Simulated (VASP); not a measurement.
Wanted: the native input for a VASP 6.6.1 run.

```
Task                   : single point
Functional             : PBE
Potentials or basis    : VASP PAW PBE potentials, release 54 (Pt, Fe)
Cutoff                 : 520 eV
k mesh                 : 7 × 7 × 7
Occupations            : gaussian, width 0.02 eV
Spin                   : collinear spin, ferromagnetic start
Starting moments       : [0.0, 0.0, 0.0, 3.0] μB
Further INCAR settings : ALGO = Normal; EDIFF = 1e-07; NBANDS = 31
```

The structure of FePt3 (Isoferroplatinum) lies in POSCAR:

```
FePt3
1.0
    3.8640000000      0.0000000000      0.0000000000
    0.0000000000      3.8640000000      0.0000000000
    0.0000000000      0.0000000000      3.8640000000
Pt Fe
3 1
Cartesian
    1.9320000000      1.9320000000      0.0000000000
    1.9320000000      0.0000000000      1.9320000000
    0.0000000000      1.9320000000      1.9320000000
    0.0000000000      0.0000000000      0.0000000000
```

One way to write it, as run:

INCAR

```
ALGO = Normal
EDIFF = 1E-7
ENCUT = 520
GGA = PE
ISIF = 2
ISMEAR = 0
ISPIN = 2
LASPH = True
LCHARG = False
LMAXMIX = 4
LORBIT = 11
LREAL = False
LWAVE = False
MAGMOM = 0 0 0 3
NBANDS = 31
NELM = 100
PREC = Accurate
SIGMA = 0.02
```

KPOINTS

```
k-points
0
Gamma
  7 7 7
```

Potentials or basis: VASP PAW PBE potentials, release 54 (Pt, Fe).

Launch:

```bash
$ cat potpaw_PBE.54/Pt/POTCAR potpaw_PBE.54/Fe/POTCAR > POTCAR
$ mpirun -np 1 vasp_std > vasp.out
```

Results of the run:

```yaml
Pressure: 9.1 GPa
Band_gap_on_the_k_mesh: none (metal or under the smearing width)
Net_moment: 4.47 μB per cell
Site_moments: Pt +0.40; Fe +3.23 μB
Valence_electrons_inside_the_program's_atomic_spheres: Pt 9.40; Fe 6.88
```

It took 57 s on 1 thread of Intel(R) Xeon(R) Platinum 8559C (Emerald Rapids), with other jobs on the host, peak memory 0.21 GiB.
